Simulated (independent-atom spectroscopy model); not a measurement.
**CeCdNi₄: calculated X-ray and electron spectroscopy data**

Density 9.163 g/cm³ (from a cell in the Crystallography Open Database); formula mass 487 g/mol; mass fractions Ce 28.8 %, Cd 23.1 %, Ni 48.2 %.

**X-ray optical constants.** With n = 1 − δ + iβ, δ and β are computed by summing Henke factors over the formula unit; they are rough near edges. The attenuation length counts photoabsorption alone, and no critical angle is given where β exceeds 0.3 δ.

```csv
hν (eV),δ,β,attenuation length (μm),critical angle (°)
91.84,4.071e-02,5.193e-02,0.0207,–
121,8.138e-03,6.503e-02,0.0125,–
277,1.068e-02,4.544e-03,0.0784,–
392.4,5.423e-03,1.893e-03,0.133,–
1740,5.255e-04,1.531e-04,0.370,1.86
2984.3,1.804e-04,2.286e-05,1.45,1.09
5910,4.518e-05,4.939e-06,3.38,0.545
6930.3,3.364e-05,3.485e-06,4.09,0.470
7980,2.513e-05,2.101e-06,5.88,0.406
17479.3,5.584e-06,2.156e-07,26.2,0.191
```

The total electron density is 2.47 per Å³.

**Electron-excited X-ray lines.** Calculated thin-foil intensities (RBEB ionisation, xraylib yields and rates) for an ideal detector. Only a fixed set of main lines is modelled (Kα, Kβ; from Sc Lℓ, Lη, Lα, Lβ1-4,6,15, Lγ1-3; from Gd Mα and Mβ, which are rough), and Siegbahn partners within 80 eV are merged at their weighted mean. Lines under 0.5 % are left out.

Conditions: 300 keV beam, spectrum up to 40 keV.

Peaks as energy (keV) (assignment, relative intensity): 0.743 (Ni Lℓ, 6.6), 0.760 (Ni Lη, 1.7), 0.851 (Ni Lα1,2, 88.3), 0.868 (Ni Lβ1, 24.3), 0.940 (Ni Lβ3,4, 4.7), 2.767 (Cd Lℓ, 0.95), 3.133 (Cd Lα1,2, 25.5), 3.317 (Cd Lβ1, 9.9), 3.389 (Cd Lβ3,4, 2.5), 3.528 (Cd Lβ2,15, 2.6), 3.718 (Cd Lγ1, 1.0), 4.289 (Ce Lℓ, 0.93), 4.838 (Ce Lα1,2, 23.8), 5.263 (Ce Lβ1, 10.6), 5.276 (Ce Lβ4, 1.6), 5.363 (Ce Lβ3, 2.5), 5.613 (Ce Lβ2,15, 3.9), 6.054 (Ce Lγ1, 1.8), 6.335 (Ce Lγ2,3, 0.95), 7.472 (Ni Kα1,2, 100.0), 8.265 (Ni Kβ1,3, 13.6), 22.984 (Cd Kα2, 3.2), 23.174 (Cd Kα1, 6.0), 26.083 (Cd Kβ1,3, 1.7), 34.279 (Ce Kα2, 1.8), 34.720 (Ce Kα1, 3.2), 39.258 (Ce Kβ1, 0.64).

**X-ray fluorescence.** Calculated with the Sherman equation for a thick sample under monochromatic light: primary fluorescence only, ideal detector. Only a fixed set of main lines is modelled (Kα, Kβ; from Sc Lℓ, Lη, Lα, Lβ1-4,6,15, Lγ1-3; from Gd Mα and Mβ, which are rough), and Siegbahn partners within 80 eV are merged at their weighted mean. Lines under 1 keV or 0.3 % are left out.

Conditions: 20.216 keV photons, incidence 30°, take-off 60° from the surface.

```tsv
energy (keV)	assignment	relative intensity	depth (μm)
3.133	Cd Lα1,2	0.78	1.3
3.317	Cd Lβ1	0.35	1.5
4.838	Ce Lα1,2	4.4	2.2
5.263	Ce Lβ1	3.2	2.7
5.276	Ce Lβ4	0.75	2.7
5.363	Ce Lβ3	1.2	2.8
5.613	Ce Lβ2,15	1.0	3.1
6.054	Ce Lγ1	0.53	2.7
6.335	Ce Lγ2,3	0.43	2.6
7.472	Ni Kα1,2	100.0	3.5
8.265	Ni Kβ1,3	16.7	4.3
```

The depth is the 1/e sampling depth of each line in this geometry.
